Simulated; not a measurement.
Here is a calculation.

input.yaml

```yaml
crystal:
  lattice:
    - [4.0696897567, 0.0, 0.0]
    - [0.0, 4.0696897567, 0.0]
    - [0.0, 0.0, 4.0696897567]
  atoms:
    - { symbol: Nb, position: [0.0, 0.0, 0.0] }
    - { symbol: Sr, position: [0.5, 0.5, 0.5] }
    - { symbol: O, position: [0.5, 0.0, 0.0] }
    - { symbol: O, position: [0.0, 0.0, 0.5] }
    - { symbol: O, position: [0.0, 0.5, 0.0] }
hamiltonian:
  xc: pbesol
  pseudopotentials: { kind: paw }
kpoints:
  mp_grid: { grid: [7, 7, 7] }
scf:
  occupations: { method: fermi_dirac, width: 0.05 }
  n_extra_bands: 12
output:
  forces: true
  stress: true
  eigenvalues: true
  dos: { projected: true, de: 0.05, nscf_kmesh: { grid: [11, 11, 11] } }
```

Potentials or basis: built-in PAW.

Command:

```bash
$ dft run input.yaml --threads 2 --pin off --max-ram 5632MiB --backend cpu --events-out ev --progress --plain --runs-dir out
```

Q: What does it give for the band gap on the k mesh?

A: None (metal or under the smearing width).

Q: Estimate the density of states at the Fermi level.

A: 1.20 states/eV per cell.

States per cell in windows of 1 eV (zero at the Fermi level; states under -8 eV left out):
| from (eV) | total | O 2p | Nb 4d | Sr 5s | O 2s | Nb 5s | Nb 4p |
| --- | --- | --- | --- | --- | --- | --- | --- |
| -8.0 | 3.64 | 2.46 | 0.91 | 0.06 | 0.02 | 0.12 | 0.01 |
| -7.0 | 4.60 | 3.43 | 0.90 | 0.04 | 0.04 | 0.04 | 0.03 |
| -6.0 | 3.53 | 3.01 | 0.28 | 0.04 | 0.03 | 0.02 | 0.04 |
| -5.0 | 5.18 | 4.84 | 0.13 | 0.02 | 0.03 | 0.00 | 0.03 |
| -4.0 | 1.06 | 1.04 | 0.00 | 0.00 | 0.00 | 0.00 | 0.00 |
| -3.0 | 0.00 | 0.00 | 0.00 | 0.00 | 0.00 | 0.00 | 0.00 |
| -2.0 | 0.02 | 0.00 | 0.02 | 0.00 | 0.00 | 0.00 | 0.00 |
| -1.0 | 0.92 | 0.09 | 0.80 | 0.00 | 0.00 | 0.00 | 0.00 |
| 0.0 | 1.68 | 0.32 | 1.24 | 0.02 | 0.00 | 0.00 | 0.00 |
| 1.0 | 2.97 | 0.68 | 1.90 | 0.10 | 0.01 | 0.01 | 0.00 |
| 2.0 | 1.27 | 0.14 | 0.37 | 0.14 | 0.07 | 0.03 | 0.00 |
| 3.0 | 4.32 | 0.26 | 0.84 | 0.38 | 0.29 | 0.25 | 0.00 |
| 4.0 | 4.21 | 0.27 | 0.56 | 0.14 | 0.12 | 0.13 | 0.00 |
| 5.0 | 4.24 | 0.30 | 0.48 | 0.24 | 0.08 | 0.02 | 0.00 |
| 6.0 | 1.77 | 0.29 | 0.46 | 0.41 | 0.05 | 0.02 | 0.00 |
| 7.0 | 1.20 | 0.24 | 0.35 | 0.06 | 0.01 | 0.06 | 0.00 |

Caveat: an odd number of electrons without spin polarisation forces a metal; a magnetic or distorted state may lie lower.

Cost: the run behind this (5 atoms in its input) needed 7.7 s of wall time on 2 threads of Intel Xeon at 2.5 GHz (Skylake/Cascade Lake), with a peak memory of 0.38 GiB. The host was shared, and the program was a development build.
